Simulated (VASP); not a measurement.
# ZnGeP2 (I-42d) in VASP: settings compared

Aim: see how the results for ZnGeP2 move with the level of theory and the settings. Levels: PBE, LDA, r2SCAN. Tasks: band structure.

All numbers are computed with VASP 6.6.1; they aren't measurements. Logs are shortened: lines on timing, memory, paths and dates and some standing lists are left out, and cuts for length are marked.

## (1) Starting point

Symmetry: I-42d, No. 122, tetragonal system. Conventional cell: a = 5.427 Å, b = 5.427 Å, c = 10.710 Å, α = 90.00°, β = 90.00°, γ = 90.00°. Around Zn (site symmetry -4) lie 4 P at 2.35 Å. Ge (site symmetry -4) has 4 P at 2.33 Å as nearest neighbours. P (site symmetry 2) is surrounded by 2 Ge at 2.33 Å and 2 Zn at 2.35 Å.

## (2) Band structure, PBE

File INCAR:

```
PREC = Accurate
ENCUT = 520
EDIFF = 1E-6
ISMEAR = 0
SIGMA = 0.03
LREAL = F
LASPH = T
NELM = 80
ALGO = Normal
ISIF = 2
LWAVE = F
LCHARG = F
GGA = PE
KPAR = 2
```

File KPOINTS:

```
regular mesh
0
Gamma
  8 8 8
```

File POSCAR:

```
ZnGeP2                                  
1.0
   -2.7135106774      2.7135106774      5.3548289180
    2.7135106774     -2.7135106774      5.3548289180
    2.7135106774      2.7135106774     -5.3548289180
  Zn              Ge              P             
     2     2     4
Direct
     0.0000000000000000    0.0000000000000000    0.0000000000000000
     0.7500000000000000    0.2500000000000000    0.5000000000000000
     0.5000000000000000    0.5000000000000000    0.0000000000000000
     0.2500000000000000    0.7500000000000000    0.5000000000000000
     0.3750000000000000    0.3772038256327619    0.5022038256327619
     0.6227961743672381    0.1250000000000000    0.9977961743672381
     0.8750000000000000    0.8727961743672381    0.4977961743672381
     0.1272038256327619    0.6250000000000000    0.0022038256327619
```

File KPOINTS_OPT:

```
explicit points
298
Reciprocal
 0.0000000000  0.0000000000  0.0000000000 1
 0.0263157895 -0.0263157895  0.0000000000 1
 0.0526315789 -0.0526315789  0.0000000000 1
 0.0789473684 -0.0789473684  0.0000000000 1
 0.1052631579 -0.1052631579  0.0000000000 1
 0.1315789474 -0.1315789474  0.0000000000 1
[... 290 lines left out ...]
 0.5299688800 -0.4700311200 -0.0299688800 1
 0.4700311200 -0.5299688800  0.0299688800 1
```

Potentials or basis: VASP PAW PBE potentials, release 64 (Zn, Ge_d, P).

The run is started by

```
cat potpaw_PBE.64/Zn/POTCAR potpaw_PBE.64/Ge_d/POTCAR potpaw_PBE.64/P/POTCAR > POTCAR
mpirun -np 2 vasp_std > vasp.out
```

OUTCAR:

```text
PREC = Accurate
   ENCUT = 520
   EDIFF = 1E-6
   ISMEAR = 0
   LREAL = F
   LASPH = T
   NELM = 80
   ISIF = 2
   GGA = PE

 ion  position               nearest neighbor table
   1  0.000  0.000  0.000-   7 2.35   8 2.35   5 2.35   6 2.35
   2  0.750  0.250  0.500-   6 2.35   5 2.35   8 2.35   7 2.35
   3  0.500  0.500  0.000-   5 2.33   6 2.33   7 2.33   8 2.33
   4  0.250  0.750  0.500-   5 2.33   6 2.33   7 2.33   8 2.33
   5  0.375  0.377  0.502-   3 2.33   4 2.33   2 2.35   1 2.35
   6  0.623  0.125  0.998-   3 2.33   4 2.33   2 2.35   1 2.35
   7  0.875  0.873  0.498-   3 2.33   4 2.33   1 2.35   2 2.35
   8  0.127  0.625  0.002-   3 2.33   4 2.33   1 2.35   2 2.35

  LATTYP: Found a body centered tetragonal cell.
 ALAT       =     5.4270213548
 C/A-ratio  =     1.9733951897

  Lattice vectors:

 A1 = (  -2.7135106774,   2.7135106774,   5.3548289180)
 A2 = (   2.7135106774,  -2.7135106774,   5.3548289180)
 A3 = (   2.7135106774,   2.7135106774,  -5.3548289180)

Analysis of symmetry for initial positions (statically):
=====================================================================
 Subroutine PRICEL returns:
 Original cell was already a primitive cell.

 Routine SETGRP: Setting up the symmetry group for a
 body centered tetragonal supercell.

 Subroutine GETGRP returns: Found  8 space group operations
 (whereof  4 operations were pure point group operations)
 out of a pool of 16 trial point group operations.

The static configuration has the point symmetry S_4 .
 The point group associated with its full space group is D_2d.

Analysis of symmetry for dynamics (positions and initial velocities):
=====================================================================
 Subroutine PRICEL returns:
 Original cell was already a primitive cell.

 Routine SETGRP: Setting up the symmetry group for a
 body centered tetragonal supercell.

 Subroutine GETGRP returns: Found  8 space group operations
 (whereof  4 operations were pure point group operations)
 out of a pool of 16 trial point group operations.

The dynamic configuration has the point symmetry S_4 .
 The point group associated with its full space group is D_2d.

 Subroutine INISYM returns: Found  8 space group operations
 (whereof  4 operations are pure point group operations),
 and found     1 'primitive' translations

----------------------------------------------------------------------------------------

                                     Primitive cell

  volume of cell :     157.7134

  direct lattice vectors                    reciprocal lattice vectors
    -2.713510677  2.713510677  5.354828918     0.000000000  0.184263141  0.093373665
     2.713510677 -2.713510677  5.354828918     0.184263141  0.000000000  0.093373665
     2.713510677  2.713510677 -5.354828918     0.184263141  0.184263141  0.000000000

  length of vectors
     6.587903546  6.587903546  6.587903546     0.206570923  0.206570923  0.260587433

  position of ions in fractional coordinates (direct lattice)
     0.000000000  0.000000000  0.000000000
     0.750000000  0.250000000  0.500000000
     0.500000000  0.500000000  0.000000000
     0.250000000  0.750000000  0.500000000
     0.375000000  0.377203826  0.502203826
     0.622796174  0.125000000  0.997796174
     0.875000000  0.872796174  0.497796174
     0.127203826  0.625000000  0.002203826

  ion indices of the primitive-cell ions
   primitive index   ion index
                 1           1
                 2           2
                 3           3
                 4           4
                 5           5
                 6           6
                 7           7
                 8           8

----------------------------------------------------------------------------------------

 KPOINTS: regular mesh

Automatic generation of k-mesh.
 Grid dimensions read from file:
 generate k-points for:    8    8    8

 Generating k-lattice:

  Cartesian coordinates                     Fractional coordinates (reciprocal lattice)
     0.000000000  0.023032893  0.011671708     0.125000000 -0.000000000  0.000000000
     0.023032893  0.000000000  0.011671708    -0.000000000  0.125000000  0.000000000
     0.023032893  0.023032893  0.000000000     0.000000000  0.000000000  0.125000000

  Length of vectors
     0.025821365  0.025821365  0.032573429

  Shift w.r.t. Gamma in fractional coordinates (k-lattice)
     0.000000000  0.000000000  0.000000000

 Subroutine IBZKPT returns following result:
 ===========================================

 Found     59 irreducible k-points:

 Following reciprocal coordinates:
            Coordinates               Weight
  0.000000  0.000000  0.000000      1.000000
  0.125000 -0.000000  0.000000      8.000000
  0.250000 -0.000000  0.000000      8.000000
  0.375000 -0.000000  0.000000      8.000000
  0.500000 -0.000000  0.000000      4.000000
  0.125000  0.125000  0.000000      8.000000
[... 16 lines left out ...]
  0.250000  0.125000  0.125000     16.000000
  0.375000  0.125000  0.125000      8.000000
 [... further k-points ...]
   k-points           NKPTS =     59   k-points in BZ     NKDIM =     59   number of bands    NBANDS=     43
   number of dos      NEDOS =    301   number of ions     NIONS =      8
   total plane-waves  NPLWV = 125000
   dimension x,y,z NGX =    50 NGY =   50 NGZ =   50
   dimension x,y,z NGXF=   100 NGYF=  100 NGZF=  100
   ions per type =               2   2   4
   NGX,Y,Z   is equivalent  to a cutoff of  12.62, 12.62, 12.62 a.u.
   NGXF,Y,Z  is equivalent  to a cutoff of  25.24, 25.24, 25.24 a.u.
 SYSTEM =  unknown system
   PREC   = accura    normal or accurate (medium, high low for compatibility)
   ISTART =      0    job   : 0-new  1-cont  2-samecut
   ICHARG =      2    charge: 1-file 2-atom 10-const
   ISPIN  =      1    spin polarized calculation?
   LNONCOLLINEAR =      F non collinear calculations
   LSORBIT =      F    spin-orbit coupling
   LASPH  =      T    aspherical Exc in radial PAW
   ENCUT  =  520.0 eV  38.22 Ry    6.18 a.u.  12.25 12.25 12.25*2*pi/ulx,y,z
   NELM   =     80;   NELMIN=  2; NELMDL= -5     # of ELM steps
   EDIFF  = 0.1E-05   stopping-criterion for ELM
   LREAL  =      F    real-space projection
[... 7 lines left out ...]
   TEBEG  =    0.0;   TEEND  =   0.0 temperature during run
   PSTRESS=    0.0 pullay stress
   NELECT =      72.0000    total number of electrons
   NUPDOWN=      -1.0000    fix difference up-down
   EMIN   =  10.00;   EMAX   =-10.00  energy-range for DOS
   EFERMI =   0.00;   METHOD = LEGACY
   ISMEAR =     0;   SIGMA  =   0.03  broadening in eV -4-tet -1-fermi 0-gaus
   EFERMI_NEDOS =   21; number of points for ismear=-14 and -15
   IALGO  =     38    algorithm
   IMIX   =      4    mixing-type and parameters
     AMIX     =   0.40;   BMIX     =  1.00
     AMIX_MAG =   1.60;   BMIX_MAG =  1.00
  volume/ion in A,a.u.               =      19.71       133.04
  Fermi-wavevector in a.u.,A,eV,Ry     =   1.260558  2.382109 21.619740  1.589006
  Thomas-Fermi vector in A             =   2.394061
   LORBIT       =      0    0 simple, 1 ext, 2 COOP (PROOUT), +10 PAW based schemes
   GGA     = PE    functional components
   LHFCALC =     F    Hartree Fock is set to
   AEXX    =    0.0000 exact exchange contribution
   IVDW    =     0    specifies the selected vdW correction
   LEPSILON=     F    determine dielectric tensor
   LRPA    =     F    only Hartree local field effects (RPA)
 non-spin polarized calculation
 Gauss-broadening in eV      SIGMA  =   0.03
  energy-cutoff  :      520.00
  volume of cell :      157.71
 maximum number of plane-waves:      4264
 NGX is ok and might be reduce to    50
   NGX = 25   NGY = 25   NGZ = 25

 number of electron      71.9999976 magnetization

 Free energy of the ion-electron system (eV)
  ---------------------------------------------------
  ext. energy  EPLUGINS =         0.00000000
  ---------------------------------------------------
  free energy    TOTEN  =       -34.49970062 eV

  energy without entropy =      -34.49970062  energy(sigma->0) =      -34.49970062

 E-fermi :   4.6104     XC(G=0):  -9.9088

 val. band max:        4.4867529255   @ k =   0.0000   0.0000   0.0000
 cond. band min:       5.7127274400   @ k =   0.5000   0.5000   0.5000
 fundamental gap:      1.2259745145
 Fermi energy:         4.6103785956

 k-point     1 :       0.0000    0.0000    0.0000
  band No.  band energies     occupation
      1     -20.3803      2.00000
      2     -20.3787      2.00000
      3     -20.3787      2.00000
      4     -20.3740      2.00000
      5     -20.3678      2.00000
      6     -20.3678      2.00000
[... 35 lines left out ...]
     42       7.7445      0.00000
     43       9.2246      0.00000

 k-point     2 :       0.1250   -0.0000    0.0000
  band No.  band energies     occupation
      1     -20.3803      2.00000
      2     -20.3788      2.00000
      3     -20.3785      2.00000
      4     -20.3741      2.00000
      5     -20.3682      2.00000
      6     -20.3677      2.00000
[... 35 lines left out ...]
     42       8.0214      0.00000
     43       8.6461      0.00000

 k-point     3 :       0.2500   -0.0000    0.0000
  band No.  band energies     occupation
      1     -20.3802      2.00000
      2     -20.3789      2.00000
      3     -20.3779      2.00000
      4     -20.3741      2.00000
      5     -20.3693      2.00000
      6     -20.3673      2.00000
[... 919 lines left out ...]
      6     -20.3687      2.00000
[... 35 lines left out ...]
     42       8.7777      0.00000
     43       8.9530      0.00000

 k-point    24 :       0.3750    0.1250    0.1250
  band No.  band energies     occupation
      1     -20.3795      2.00000
      2     -20.3794      2.00000
      3     -20.3763      2.00000
      4     -20.3726      2.00000
      5     -20.3722      2.00000
      6     -20.3686      2.00000
[... 35 lines left out ...]
     42       8.5572      0.00000
     43       8.6123      0.00000

 [... further k-points ...]

------------------------ aborting loop because EDIFF is reached ----------------------------------------

  FORCE on cell =-STRESS in cart. coord.  units (eV):
  Direction    XX          YY          ZZ          XY          YZ          ZX
  --------------------------------------------------------------------------------------
  -------------------------------------------------------------------------------------
  Total        3.1399473      3.1399473      3.1046172      0.0000000      0.0000000      0.0000000
  in kB       31.8980609     31.8980609     31.5391501      0.0000000      0.0000000      0.0000000
  external PRESSURE =      31.7784240 kB  Pullay stress =       0.0000000 kB

 VOLUME and BASIS-vectors are now :
 -----------------------------------------------------------------------------
  energy-cutoff  :      520.00
  volume of cell :      157.71
      direct lattice vectors                 reciprocal lattice vectors
    -2.713510677  2.713510677  5.354828918     0.000000000  0.184263141  0.093373665
     2.713510677 -2.713510677  5.354828918     0.184263141  0.000000000  0.093373665
     2.713510677  2.713510677 -5.354828918     0.184263141  0.184263141  0.000000000

 POSITION                                       TOTAL-FORCE (eV/Angst)
 -----------------------------------------------------------------------------------
      0.00000      0.00000      0.00000         0.000000      0.000000      0.000000
      0.00000      2.71351      2.67741         0.000000      0.000000     -0.000000
      0.00000      0.00000      5.35483         0.000000      0.000000     -0.000000
      2.71351      0.00000      2.67741         0.000000      0.000000      0.000000
      1.36872      1.35676      1.33871         0.043421      0.000000     -0.000000
      1.35676      4.05831     -1.33871         0.000000     -0.043421      0.000000
      1.34480      1.35676      6.69354        -0.043421      0.000000      0.000000
      1.35676     -1.34480      4.01612         0.000000      0.043421     -0.000000
 -----------------------------------------------------------------------------------
    total drift:                                0.000010      0.000010     -0.000002

  FREE ENERGIE OF THE ION-ELECTRON SYSTEM (eV)
  ---------------------------------------------------
  free  energy   TOTEN  =       -34.4997006201 eV

  energy  without entropy=      -34.4997006201  energy(sigma->0) =      -34.49970062
```

Wall time 15 min (2 MPI ranks of Intel Xeon Platinum 8375C at 2.90GHz (Ice Lake), shared host); peak memory 0.72 GiB.

Results:

```yaml
Free_energy: -34.4997 eV
Pressure: 3.2 GPa
Largest_force: 0.043 eV/Å
Band_gap_on_the_k_mesh: 1.23 eV, indirect (least direct gap 1.38 eV)
Band_gap_along_the_path: 1.18 eV, indirect (least direct gap 1.38 eV)
```

Forces on the atoms (eV/Å):
```
Zn   0.000  0.000  0.000
Zn   0.000  0.000  0.000
Ge   0.000  0.000  0.000
Ge   0.000  0.000  0.000
P    0.043  0.000  0.000
P    0.000 -0.043  0.000
P   -0.043  0.000  0.000
P    0.000  0.043  0.000
```

Levels at the corners of the path, in eV from the valence-band top:
```tsv
point	band 32	band 33	band 34	band 35	band 36	band 37	band 38	band 39	band 40	band 41
Γ	-2.63	-2.63	-0.07	-0.07	0.00	1.38	1.46	1.61	3.16	3.16
X	-1.89	-1.22	-1.22	-0.77	-0.77	1.25	1.25	3.04	3.04	4.05
X	-1.89	-1.22	-1.22	-0.77	-0.77	1.25	1.25	3.04	3.04	4.05
Y	-2.30	-1.32	-1.32	-1.12	-1.12	1.63	1.63	3.51	3.51	3.77
Y	-2.30	-1.32	-1.32	-1.12	-1.12	1.63	1.63	3.51	3.51	3.77
S	-3.17	-2.40	-2.13	-1.18	-0.88	1.41	2.50	2.58	3.17	4.12
S	-3.17	-2.40	-2.13	-1.18	-0.88	1.41	2.50	2.58	3.17	4.12
Γ	-2.63	-2.63	-0.07	-0.07	0.00	1.38	1.46	1.61	3.16	3.16
Γ	-2.63	-2.63	-0.07	-0.07	0.00	1.38	1.46	1.61	3.16	3.16
Z	-2.56	-1.95	-1.95	-1.39	-1.39	1.23	1.23	1.46	1.46	2.40
Z	-2.56	-1.95	-1.95	-1.39	-1.39	1.23	1.23	1.46	1.46	2.40
S1	-3.17	-2.40	-2.13	-1.18	-0.88	1.41	2.50	2.58	3.17	4.12
S1	-3.17	-2.40	-2.13	-1.18	-0.88	1.41	2.50	2.58	3.17	4.12
N	-2.74	-2.52	-1.92	-1.67	-0.99	2.42	2.54	2.81	3.98	4.08
N	-2.74	-2.52	-1.92	-1.67	-0.99	2.42	2.54	2.81	3.98	4.08
P	-2.42	-1.20	-1.20	-1.13	-1.13	1.88	1.88	2.90	2.90	3.98
P	-2.42	-1.20	-1.20	-1.13	-1.13	1.88	1.88	2.90	2.90	3.98
Y1	-2.30	-1.32	-1.32	-1.12	-1.12	1.63	1.63	3.51	3.51	3.77
Y1	-2.30	-1.32	-1.32	-1.12	-1.12	1.63	1.63	3.51	3.51	3.77
Z	-2.56	-1.95	-1.95	-1.39	-1.39	1.23	1.23	1.46	1.46	2.40
X	-1.89	-1.22	-1.22	-0.77	-0.77	1.25	1.25	3.04	3.04	4.05
P	-2.42	-1.20	-1.20	-1.13	-1.13	1.88	1.88	2.90	2.90	3.98
```

A hybrid or GW would open this gap; PBE tends to underestimate it.

## (3) Band structure, LDA

INCAR, as its differences from that of step 2:

```diff
@@ -12,3 +12,3 @@
 LCHARG = F
-GGA = PE
+GGA = CA
 KPAR = 2
```

KPOINTS is that of step 2.

POSCAR is that of step 2.

KPOINTS_OPT is that of step 2.

Potentials or basis: VASP PAW LDA potentials, release 64 (Zn, Ge_d, P).

The run is started by

```
cat potpaw_LDA.64/Zn/POTCAR potpaw_LDA.64/Ge_d/POTCAR potpaw_LDA.64/P/POTCAR > POTCAR
mpirun -np 2 vasp_std > vasp.out
```

Wall time 14 min (2 MPI ranks of Intel Xeon Platinum 8375C at 2.90GHz (Ice Lake), shared host); peak memory 0.66 GiB.

The run converged. Its results:

```yaml
Free_energy: -39.9321 eV
Pressure: -2.1 GPa
Largest_force: 0.050 eV/Å
Band_gap_on_the_k_mesh: 1.11 eV, indirect (least direct gap 1.24 eV)
Band_gap_along_the_path: 1.06 eV, indirect (least direct gap 1.24 eV)
```

Forces on the atoms (eV/Å):
```
Zn   0.000  0.000  0.000
Zn   0.000  0.000  0.000
Ge   0.000  0.000  0.000
Ge   0.000  0.000  0.000
P   -0.050  0.000  0.000
P    0.000  0.050  0.000
P    0.050  0.000  0.000
P    0.000 -0.050  0.000
```

Levels at the corners of the path, in eV from the valence-band top:
```
point  band 34  band 35  band 36  band 37  band 38  band 39
    Γ    -0.07    -0.07     0.00     1.24     1.30     1.48
    X    -1.23    -0.78    -0.78     1.12     1.12     2.93
    X    -1.23    -0.78    -0.78     1.12     1.12     2.93
    Y    -1.34    -1.14    -1.14     1.51     1.51     3.41
    Y    -1.34    -1.14    -1.14     1.51     1.51     3.41
    S    -2.16    -1.20    -0.89     1.30     2.39     2.49
    S    -2.16    -1.20    -0.89     1.30     2.39     2.49
    Γ    -0.07    -0.07     0.00     1.24     1.30     1.48
    Γ    -0.07    -0.07     0.00     1.24     1.30     1.48
    Z    -1.97    -1.41    -1.41     1.11     1.11     1.32
    Z    -1.97    -1.41    -1.41     1.11     1.11     1.32
   S1    -2.16    -1.20    -0.89     1.30     2.39     2.49
   S1    -2.16    -1.20    -0.89     1.30     2.39     2.49
    N    -1.95    -1.69    -1.01     2.34     2.45     2.71
    N    -1.95    -1.69    -1.01     2.34     2.45     2.71
    P    -1.21    -1.15    -1.15     1.78     1.78     2.77
    P    -1.21    -1.15    -1.15     1.78     1.78     2.77
   Y1    -1.34    -1.14    -1.14     1.51     1.51     3.41
   Y1    -1.34    -1.14    -1.14     1.51     1.51     3.41
    Z    -1.97    -1.41    -1.41     1.11     1.11     1.32
    X    -1.23    -0.78    -0.78     1.12     1.12     2.93
    P    -1.21    -1.15    -1.15     1.78     1.78     2.77
```

LDA gaps usually lie below the measured ones, often by a third to a half.

(Part 1 of 2 ends here.)
